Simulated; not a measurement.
The system is YCl.

```
Y Cl
1.0
     1.87615    1.08320    9.17500
    -1.87615    1.08320    9.17500
     0.00000   -2.16639    9.17500
Y Cl
2 2
Direct
  0.78317 0.78317 0.78317
  0.21683 0.21683 0.21683
  0.61170 0.61170 0.61170
  0.38830 0.38830 0.38830
```

Program: an electronic-structure code. Alike in all runs: potentials or basis all-electron LAPW, scalar-relativistic; no spin polarisation; cell as given; k mesh 8 × 8 × 8; smearing fermi-dirac 0.05 eV.

**Question.** Order these runs on this cell by their pressure, lowest first.
A. level r2SCAN; cutoff (eV) 182; basis error allowed 0.002 eV/atom
B. level PBEsol; cutoff (eV) 196; basis error allowed 0.001 eV/atom
C. level LDA; cutoff (eV) 181; basis error allowed 0.002 eV/atom

**Answer.** C (-2.5 GPa), B (-0.6 GPa), A (1.6 GPa).

Not every run made on this cell is shown here.

Time and hardware: 3 timed runs behind this (inputs of 4 atoms) took 35 to 45 s of wall time each, on 2 threads of Arm Neoverse V1 or Intel Xeon Platinum 8375C (Ice Lake). The hosts were shared, and the program was a development build.
